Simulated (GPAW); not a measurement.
TaS2, 6 atoms in the cell. It takes space group P6_3/mmc (No. 194, hexagonal). Conventional cell: a = 3.339 Å, b = 3.339 Å, c = 12.551 Å, α = 90.00°, β = 90.00°, γ = 120.00°. Around Ta (site symmetry -6m2) lie 6 S at 2.47 Å. Around S (site symmetry 3m) lie 3 Ta at 2.47 Å. The cell is a database's computed one.

```yaml
Program: GPAW 26.7.0
Task: band structure
Functional: PBE
Potentials_or_basis: PAW data sets generated in the run's folder for this functional
Cutoff: 600 eV
Basis: pw
k_mesh: 6 × 6 × 2
Occupations: fermi-dirac, width 0.05 eV
Spin: no spin polarisation
Maxiter: 150
Band_path: GMKGALHA,LM,KH
Band_points: 80
```

Potentials or basis: PAW data sets generated in the run's folder for this functional, pw.

Launch:

```console
$ gpaw-setup -f PBE S Ta
$ OMP_NUM_THREADS=1 python run.py
```

Hardware: 1 thread of Arm Neoverse V1, on a shared host.

Q: How long does it take, and how much memory?

A: It took 4.8 min on 1 thread of Arm Neoverse V1, on a shared host, peak memory 0.73 GiB. Counts: scf iterations 18, plane waves 4095, bands 45, k points 14.
